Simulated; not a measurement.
Point defect: Ti on a Te site in Te2Mo

These are results of an electronic-structure code, DFT PBE+D3(BJ), scalar-relativistic, plane waves, PAW, not measurements. Run with 420 eV cutoff, 3×3×2 k-mesh, shifted by half a step, Gaussian smearing of 0.01 eV, collinear spin.

Host crystal, relaxed:

```
CELL_PARAMETERS angstrom
3.49697 0.00000 0.00000
-1.74849 3.02847 0.00000
0.00000 0.00000 13.70217
ATOMIC_POSITIONS crystal
Te 0.33333 0.66667 0.11737
Te 0.66667 0.33333 0.61742
Te 0.66667 0.33333 0.88263
Te 0.33333 0.66667 0.38258
Mo 0.33333 0.66667 0.75002
Mo 0.66667 0.33333 0.24998
```

Supercell of 24 atoms, rows in host cell vectors: 2 2 0; 0 -2 0; 0 0 -1. Atoms relax at the host's cell from a start displaced at random by 0.05 Å near the defect, so other minima may exist. The cell is small, so energies carry finite-size errors of tenths of an eV. The host's Kohn–Sham gap is 0.60 eV. Atoms are taken from and returned to the elements' standard states. Charged cells are corrected for image charges with the computed static dielectric tensor (mean 19.4) and aligned with the host's potential at far atoms (alignment terms reach 0.25 eV; the program doubts the alignment in some charges, where it is up to 0.25 eV). No band-filling term is added, and the Fermi level counts from the host's valence band top.

Spin-orbit coupling is left out, which matters for the bands and energies of heavy elements. Starting moments were lost in some runs.

Defect: Ti on a Te site at (0.333, 0.667, 0.117) of the host cell.

What is the formation energy of the neutral defect?

2.22 eV.

Does the neutral defect carry a moment, and how do its surroundings relax?

It adds no moment. The nearest neighbours before are 3 Mo at 2.72 Å; after relaxation the atoms near the site are 3 Mo at 2.63 Å; the largest move is 0.06 Å.

Charges +1, 0, -1 were computed. Which is stable where in the gap?

Among the charges computed the stable one is +1 at the valence band top, changing to 0 at 0.07 eV. In charge -1 the extra carrier would gain by moving to a band edge of the host, so it isn't bound in the gap. In charge +1, -1 the cell has partly filled bands: a level of the defect may be part filled, the carrier may sit in the host's bands, or levels may cross between the k points, so transitions that involve it are doubtful. Without the alignment that the program doubts, the level (+1/0) would lie at -0.17 eV, outside the gap, so these runs don't decide whether the defect changes charge there. Levels between neighbouring charges: (+1/0) 0.07 eV, (0/-1) 0.77 eV.

Wall-clock times with 24 atoms in the input, where recorded: PBE+D3(BJ) single point, 3.8 s on 4 threads of Intel Xeon 6975P-C (Granite Rapids); PBE+D3(BJ) relaxation (3 runs), 8.2 to 10 min each on 4 threads of virtual AMD Turin (Zen 5). Launch command: `dft run input.yaml --threads 4 --pin off --max-ram 10240MiB --backend cpu --events-out ev --progress --plain --runs-dir out`. Each time covers all that its run computed. The machines were shared, and the program was a development build.
